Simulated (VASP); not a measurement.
# TlCl (Fm-3m) in VASP: a run that goes wrong, beside a sound one

Two runs on TlCl: the first has a flaw, the second is sound.

Everything below comes from runs of VASP 6.6.1. Logs are shortened: lines on timing, memory, paths and dates and some standing lists are left out, and cuts for length are marked.

**1. The structure**

The structure is cubic, space group Fm-3m (No. 225). Conventional cell: a = 6.439 Å, b = 6.439 Å, c = 6.439 Å, α = 90.00°, β = 90.00°, γ = 90.00°. Tl (site symmetry m-3m) is surrounded by 6 Cl at 3.22 Å. Cl (site symmetry m-3m) is surrounded by 6 Tl at 3.22 Å.

The cell comes from a database or a generator and needn't be the stable form of this composition.

**2. A run with an altered input**

INCAR reads:

```
SYSTEM = TlCl
PREC = Accurate
ENCUT = 120
EDIFF = 1E-6
ISMEAR = -1
SIGMA = 0.05
LREAL = .FALSE.
LASPH = .TRUE.
NELM = 100
ALGO = Normal
ISIF = 2
LWAVE = .FALSE.
LCHARG = .FALSE.
NBANDS = 17
```

KPOINTS reads:

```
regular mesh
0
G
  7 7 7
  0 0 0
```

POSCAR reads:

```
TlCl
1.0
    0.0000000000      3.2195507644      3.2195507644
    3.2195507644      0.0000000000      3.2195507644
    3.2195507644      3.2195507644      0.0000000000
Tl Cl
1 1
Direct
    0.0000000000      0.0000000000      0.0000000000
    0.5000000000      0.5000000000      0.5000000000
```

KPOINTS_OPT reads:

```
path GXWKGLUWLK,UX
15
line-mode
reciprocal
 0.0000000000  0.0000000000  0.0000000000  G
 0.5000000000  0.0000000000  0.5000000000  X

 0.5000000000  0.0000000000  0.5000000000  X
 0.5000000000  0.2500000000  0.7500000000  W

 0.5000000000  0.2500000000  0.7500000000  W
 0.3750000000  0.3750000000  0.7500000000  K

 0.3750000000  0.3750000000  0.7500000000  K
 0.0000000000  0.0000000000  0.0000000000  G

 0.0000000000  0.0000000000  0.0000000000  G
 0.5000000000  0.5000000000  0.5000000000  L

 0.5000000000  0.5000000000  0.5000000000  L
 0.6250000000  0.2500000000  0.6250000000  U

 0.6250000000  0.2500000000  0.6250000000  U
 0.5000000000  0.2500000000  0.7500000000  W

 0.5000000000  0.2500000000  0.7500000000  W
 0.5000000000  0.5000000000  0.5000000000  L

 0.5000000000  0.5000000000  0.5000000000  L
 0.3750000000  0.3750000000  0.7500000000  K

 0.6250000000  0.2500000000  0.6250000000  U
 0.5000000000  0.0000000000  0.5000000000  X
```

Potentials or basis: VASP PAW LDA potentials, release 64 (Tl_d, Cl).

The run is started by

```
> cat potpaw_LDA.64/Tl_d/POTCAR potpaw_LDA.64/Cl/POTCAR > POTCAR
> mpirun -np 1 vasp_std > vasp.out
```

OUTCAR:

```text
SYSTEM = TlCl
   PREC = Accurate
   ENCUT = 120
   EDIFF = 1E-6
   ISMEAR = -1
   LREAL = .FALSE.
   LASPH = .TRUE.
   NELM = 100
   ISIF = 2

[... 604 lines left out ...]
     0.000000000  3.219550764  3.219550764    -0.155301170  0.155301170  0.155301170
     3.219550764  0.000000000  3.219550764     0.155301170 -0.155301170  0.155301170
     3.219550764  3.219550764  0.000000000     0.155301170  0.155301170 -0.155301170

 POSITION                                       TOTAL-FORCE (eV/Angst)
 -----------------------------------------------------------------------------------
      0.00000      0.00000      0.00000        -0.000000     -0.000000     -0.000000
      3.21955      3.21955      3.21955         0.000000      0.000000      0.000000
 -----------------------------------------------------------------------------------
    total drift:                                0.000000     -0.000000      0.000000

  FREE ENERGIE OF THE ION-ELECTRON SYSTEM (eV)
  ---------------------------------------------------
  free  energy   TOTEN  =        -0.6597058900 eV

  energy  without entropy=       -0.6597058899  energy(sigma->0) =       -0.65970589
```

Wall time 3.3 s (1 thread of Intel Xeon 6975P-C (Granite Rapids), shared host); peak memory 0.11 GiB.

The calculation finished and met its thresholds. The fault, put in on purpose: cutoff far too low (ENCUT = 120). The program ran through all the same, so the numbers look like a result but aren't the crystal's properties.

**3. Band structure, LDA**

INCAR reads:

```
SYSTEM = TlCl
PREC = Accurate
ENCUT = 520
EDIFF = 1E-6
ISMEAR = -1
SIGMA = 0.05
LREAL = .False.
LASPH = .True.
NELM = 100
ALGO = Normal
ISIF = 2
LWAVE = .False.
LCHARG = .False.
NBANDS = 17
```

KPOINTS reads:

```
regular mesh
0
Gamma
  7 7 7
  0 0 0
```

POSCAR is that of step 2.

Changes to KPOINTS_OPT since step 2:

```diff
@@ -1,3 +1,3 @@
 path GXWKGLUWLK,UX
-15
+20
 line-mode
```

Potentials or basis: VASP PAW LDA potentials, release 64 (Tl_d, Cl).

The run is started by

```
> cat potpaw_LDA.64/Tl_d/POTCAR potpaw_LDA.64/Cl/POTCAR > POTCAR
> mpirun -np 1 vasp_std > vasp.out
```

Wall time 50 s (1 thread of Intel Xeon 6975P-C (Granite Rapids), shared host); peak memory 0.19 GiB.

The run converged. Its results:

```
Free energy             : -6.8942 eV
Pressure                : -2.6 GPa
Band gap along the path : 2.14 eV, direct
```

Levels at the corners of the path, in eV from the valence-band top:
```tsv
point	band 8	band 9	band 10	band 11	band 12	band 13
Γ	-1.83	-1.83	-1.83	6.74	6.74	6.74
X	-3.12	-2.31	-2.31	4.80	6.05	6.05
X	-3.12	-2.31	-2.31	4.80	6.05	6.05
W	-2.72	-2.72	-0.93	4.20	4.84	4.84
W	-2.72	-2.72	-0.93	4.20	4.84	4.84
K	-2.89	-2.07	-1.37	4.16	4.77	5.40
K	-2.89	-2.07	-1.37	4.16	4.77	5.40
Γ	-1.83	-1.83	-1.83	6.74	6.74	6.74
Γ	-1.83	-1.83	-1.83	6.74	6.74	6.74
L	-1.66	-1.66	0.00	2.14	4.58	4.58
L	-1.66	-1.66	0.00	2.14	4.58	4.58
U	-2.89	-2.07	-1.37	4.16	4.77	5.40
U	-2.89	-2.07	-1.37	4.16	4.77	5.40
W	-2.72	-2.72	-0.93	4.20	4.84	4.84
W	-2.72	-2.72	-0.93	4.20	4.84	4.84
L	-1.66	-1.66	0.00	2.14	4.58	4.58
L	-1.66	-1.66	0.00	2.14	4.58	4.58
K	-2.89	-2.07	-1.37	4.16	4.77	5.40
U	-2.89	-2.07	-1.37	4.16	4.77	5.40
X	-3.12	-2.31	-2.31	4.80	6.05	6.05
```

Caveat: spin-orbit coupling is left out, which moves the levels of the heavy elements.
